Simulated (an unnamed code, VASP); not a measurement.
**Two plane-wave programs on MnO2**

Contents of INCAR:

```
PREC = Accurate
ENCUT = 520
EDIFF = 1E-7
ISMEAR = 0
SIGMA = 0.1
LREAL = False
LASPH = True
NELM = 150
ALGO = Normal
ISIF = 2
LWAVE = False
LCHARG = False
LMAXMIX = 4
LDAU = True
LDAUTYPE = 2
LDAUL = 2 -1
LDAUU = 6.3 0
LDAUJ = 0 0
LDAUPRINT = 1
GGA = PE
NBANDS = 34
```

The input KPOINTS:

```
Automatic mesh
0
Gamma
  5 5 7
```

The input POSCAR:

```
MnO2
1.0
    4.3983000000      0.0000000000      0.0000000000
    0.0000000000      4.3983000000      0.0000000000
    0.0000000000      0.0000000000      2.8730000000
Mn O
2 4
Direct
    0.0000000000      0.0000000000      0.0000000000
    0.5000000000      0.5000000000      0.5000000000
    0.3051500000      0.3051500000      0.0000000000
    0.1948500000      0.8051500000      0.5000000000
    0.6948500000      0.6948500000      0.0000000000
    0.8051500000      0.1948500000      0.5000000000
```

Input for the unnamed code:

```yaml
crystal:
  lattice:
    - [4.3983, 0.0, 0.0]
    - [0.0, 4.3983, 0.0]
    - [0.0, 0.0, 2.873]
  atoms:
    - { symbol: Mn, position: [0.0, 0.0, 0.0] }
    - { symbol: Mn, position: [0.5, 0.5, 0.5] }
    - { symbol: O, position: [0.30515, 0.30515, 0.0] }
    - { symbol: O, position: [0.19485, 0.80515, 0.5] }
    - { symbol: O, position: [0.69485, 0.69485, 0.0] }
    - { symbol: O, position: [0.80515, 0.19485, 0.5] }
hamiltonian:
  xc: pbe
  pseudopotentials: { kind: paw }
  hubbard: { sites: [{ species: Mn, l: d, u_eff: 6.3 }] }
basis:
  ecutwfc: 420
kpoints:
  mp_grid: { grid: [5, 5, 7] }
scf:
  occupations: { method: gaussian, width: 0.1 }
  lower_state_search: "off"
output:
  forces: true
  stress: true
```

Alike in both runs: task single point; functional PBE; k mesh 5 × 5 × 7; occupations gaussian, width 0.1 eV; no spin polarisation; Hubbard terms Mn d U = 6.3 eV.

|  | VASP | unnamed code |
| --- | --- | --- |
| version | VASP 6.6.1 | unnamed code |
| potentials or method | VASP PAW PBE potentials, release 64 (Mn_pv, O) | PAW, plane waves, scalar-relativistic |
| plane-wave cutoff (eV) | 520 | 420 |
| valence electrons in the cell | 50 | 54 |

The unnamed code gave:

```
pressure (GPa)                                  : 7.2
largest component of the traceless stress (GPa) : 9.14
rms of the force components (eV/Å)              : 0.024
```

Q: Estimate VASP's values.

A: Pressure (GPa): 8.2; largest component of the traceless stress (GPa): 9.70; rms of the force components (eV/Å): 0.042.

The programs project onto different local orbitals, so the same U acts differently. Atom by atom the forces differ by 0.018 eV/Å (rms over components). The two sets of potentials don't hold the same shells in valence. The unnamed code warned: «filled_band_counts_differ_across_k_points».

Caveats: the run has no spin polarisation; U without spin polarisation on a metal has little footing. Spin polarisation is off, so any magnetic state and its effect on volume and gap are missing.
